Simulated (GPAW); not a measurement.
Write an ASE script for GPAW 26.7.0 that does the following.

- Task: single point
- Functional: PBEsol
- Potentials or basis: PAW data sets generated in the run's folder for this functional
- Cutoff: 650 eV
- Basis: pw
- k mesh: 8 × 8 × 8
- Occupations: fermi-dirac, width 0.05 eV
- Spin: no spin polarisation
- Hubbard terms: Ta d U = 3 eV
- Maxiter: 120
- Convergence: default

TaC:

```
Ta C
1.0
     0.00000    2.22300    2.22300
     2.22300    0.00000    2.22300
     2.22300    2.22300    0.00000
Ta C
1 1
Direct
  0.00000 0.00000 0.00000
  0.50000 0.50000 0.50000
```

One way to write it, as run:

run.py

```python
from ase import Atoms
from ase.dft.bandgap import bandgap
from ase.io import write
from ase.units import GPa
from gpaw import GPAW, PW, setup_paths

setup_paths.insert(0, '.')

atoms = Atoms(['Ta', 'C'],
              cell=[[0.0, 2.223, 2.223],
                    [2.223, 0.0, 2.223],
                    [2.223, 2.223, 0.0]],
              scaled_positions=[[0.0, 0.0, 0.0],
                                [0.5, 0.5, 0.5]],
              pbc=True)

calc = GPAW(mode=PW(650),
            xc='PBEsol',
            kpts={'size': (8, 8, 8), 'gamma': True},
            occupations={'name': 'fermi-dirac', 'width': 0.05},
            setups={'Ta': ':d,3.0'},
            nbands=19,
            maxiter=120,
            txt='gpaw.txt')
atoms.calc = calc
energy = atoms.get_potential_energy()
forces = atoms.get_forces()
stress = atoms.get_stress()
calc.write('gs.gpw')
write('result.traj', atoms)
print(f'Energy: {energy:.6f} eV')
print('Forces (eV/A):')
print(forces.round(4))
print('Stress (GPa):', (stress / GPa).round(3))
print('Fermi level:', round(calc.get_fermi_level(), 4), 'eV')
print(f'Gap: {bandgap(calc)[0]:.4f} eV, direct: {bandgap(calc, direct=True)[0]:.4f} eV')
```

Potentials or basis: PAW data sets generated in the run's folder for this functional, pw.

Launch:

```console
$ gpaw-setup -f PBEsol C Ta
$ OMP_NUM_THREADS=1 python run.py
```

Results of the run:

* Pressure: 6.5 GPa
* Band gap on the k mesh: none (metal or under the smearing width)

Caveat: the cutoff is short for stress and forces, so pressures can be off by a GPa or more; U without spin polarisation on a metal has little footing; the U is typed as a test and isn't derived for this compound.

Run time: 9.6 s on 1 thread of AMD EPYC 9B14 (Zen 4), with other jobs on the host, peak memory 0.15 GiB.
